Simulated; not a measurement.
# Ba on an Al site in Al2O3

Level of theory: PBE, collinear spin where a state has unpaired electrons to hold, scalar-relativistic; plane waves to 420 eV (PAW set soft_2), k-mesh 2×2×2 shifted by half a step.

The relaxed host crystal (Kohn–Sham gap 5.85 eV over the whole zone):

```xyz
10
Lattice="2.4043 1.3881 4.3749 -2.4043 1.3881 4.3749 0.0000 -2.7762 4.3749" Properties=species:S:1:pos:R:3 pbc="T T T"
Al    0.0000    0.0000    1.9408
Al    0.0000    0.0000    4.6215
Al    0.0000    0.0000    8.5032
Al    0.0000    0.0000   11.1839
O     0.9321    1.3881    7.6561
O    -0.7361    1.5013    5.4686
O     0.7361   -1.5013    7.6561
O    -1.6682    0.1131    7.6561
O     1.6682   -0.1131    5.4686
O    -0.9321   -1.3881    5.4686
```

Supercell of 40 atoms, rows of the matrix [[-1,1,1],[1,-1,1],[1,1,-1]] times the cell vectors; Ba on an Al site at (0.148, 0.148, 0.148) in fractions of the cell above. Atoms are relaxed at the host's cell; charged cells sit in a uniform background.

Nearest atoms to the Ba atom: in the perfect crystal O 1.87 Å, O 1.87 Å, O 1.87 Å, O 1.99 Å, O 1.99 Å, O 1.99 Å; charge 0: O 2.21 Å, O 2.21 Å, O 2.21 Å, O 2.57 Å, O 2.57 Å, O 2.57 Å; charge -1: O 2.22 Å, O 2.22 Å, O 2.22 Å, O 2.59 Å, O 2.59 Å, O 2.59 Å.

```tsv
charge	moment of the cell (μB)	moment on Ba (μB)	gap of the cell on the mesh (eV)	carriers
0	1.00	0.07	0.00	level in the gap, partly filled
-1	0.00	0.00	5.69	none in the bands
```

On this mesh the host's own supercell has a gap of 6.95 eV.

Q: What do these numbers say about the valence and the carriers?

A: At charge 0 a level in the gap is left partly filled; a distortion or another spin state could split it and lower the energy.

Formation energy of the neutral defect: 8.67 eV, taking atoms from and to the elements' standard states (no corrections for gases), so it belongs to those chemical potentials alone.

Caveats: semilocal functionals make gaps too small, which shifts levels too; small supercell, so energies and levels can be off by tenths of an eV; the atoms kept the symmetry of the start, so a distorted state could lie lower.

Barium keeps its usual divalent state in both charge states, which makes it a single acceptor on the trivalent Al site. The neutral cell carries a moment of 1.00 μB but only 0.07 μB on Ba, so the hole probably sits in O 2p states; removing an electron from the Ba 5p shell would be far more costly. Filling the hole removes the moment and hardly changes the Ba–O distances, as expected if the electron enters a largely ligand-based level.

The main structural effect is size: Ba²⁺ is much larger than Al³⁺ and pushes the nearest oxygens from 1.87 to 2.21 Å. Even so, these contacts remain much shorter than ordinary Ba–O bonds, so the site is still strongly compressed. This strain, together with the loss of strong Al–O bonding, probably accounts for much of the high formation energy. The filled level in the negative cell supports charge compensation of the hole, but without a charge-transition energy the acceptor's depth remains undetermined.

Timing: 6 of the runs behind this took 1.6 to 44 s of wall time each (median 8.2 s), on 8 threads of Arm Neoverse V2. For example: PBE single point (40 atoms), 1.6 s; PBE cell relaxation (10 atoms), 3.3 s; PBE relaxation (2 runs, 40 atoms), 13 to 44 s each; PBE phonon run, 42 s. Launch command: `dft run input.yaml --threads 8 --pin off --max-ram 16384MiB --backend cpu --events-out ev --progress --plain --runs-dir out`. This isn't a like-for-like benchmark. The machines were shared, and the program was a development build.
